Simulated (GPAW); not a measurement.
Runs of GPAW 26.7.0 on Ge. The structure is orthorhombic, space group Cmmm (No. 65). Conventional cell: a = 2.794 Å, b = 5.201 Å, c = 2.698 Å, α = 90.00°, β = 90.00°, γ = 90.00°. Ge (site symmetry mmm) is surrounded by 8 Ge at 2.70 to 2.95 Å. This isn't the form of Ge at room conditions, which is diamond.

| level | gap on the mesh (eV) | pressure (GPa) | relaxed volume (Å³/atom) |
| --- | --- | --- | --- |
| PBEsol | none | 0.0 | 18.36 |
| PBEsol+D3 | none | 0.0 | (a) |
| PBEsol+D3(BJ)+ATM | none | 0.0 | 17.75 |
| PBEsol+D4 | none | 0.0 | 17.92 |
| PBEsol+D3(BJ) | none | 0.0 | (b) |

Alike in all rows: task relaxation of cell and atoms; potentials or basis PAW data sets generated in the run's folder for this functional, pw; no spin polarisation; cell relaxed; k mesh 11 × 11 × 10; cutoff (eV) 600; smearing fermi-dirac 0.05 eV.

Problem. Fill in the values left out.

Solution. (a) 18.12; (b) 17.68.

Caveats: the real-space grid changes only in steps as the cell moves; pairwise dispersion overbinds metals, which lowers pressure and volume (some runs).

A k mesh can miss the band edges, and the runs leave out spin-orbit coupling on Ge.

A gap of «none» marks a metal or a gap under the smearing width.

Timing: 5 timed runs behind this took 1.7 to 2.2 min of wall time each (median 2 min), on one thread of Arm Neoverse V1. For example: PBEsol+D3(BJ) cell relaxation, 1.7 min; PBEsol+D3 cell relaxation, 2 min; PBEsol cell relaxation, 2.2 min; PBEsol+D4 cell relaxation, 2.2 min. The times give a sense of scale, and aren't a controlled comparison. The hosts were shared, so the times are rough.
